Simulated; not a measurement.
# Al3Cu: the effect of functional

Al3Cu:

```
Cu Al
1.0
     3.92415    0.00000    0.00000
     0.00000    3.92415    0.00000
     0.00000    0.00000    3.92415
Cu Al
1 3
Direct
  0.00000 0.00000 0.00000
  0.50000 0.50000 0.00000
  0.50000 0.00000 0.50000
  0.00000 0.50000 0.50000
```

The cell comes from a database or a generator and needn't be the stable form of this composition.

Alike in all runs:

- Program: an electronic-structure code
- Task: band structure
- Potentials or basis: all-electron LAPW, scalar-relativistic
- Cutoff: 179 eV (chosen from the basis error)
- Basis error allowed: 0.002 eV/atom
- k mesh: 7 × 7 × 7
- Occupations: fermi-dirac, width 0.05 eV
- Spin: no spin polarisation

```csv
functional,pressure (GPa)
PBEsol,-2.5
LDA,?
r2SCAN,-2.8
```

**Question.** What does the run with functional LDA give?

**Answer.** Pressure -5.2 GPa.

Timing: 3 timed runs behind this (inputs of 4 atoms) needed 4.2 to 5.5 s of wall time each, on 2 threads of Intel Xeon Platinum 8559C (Emerald Rapids). The hosts were shared, so the times are rough. The program was a development build.
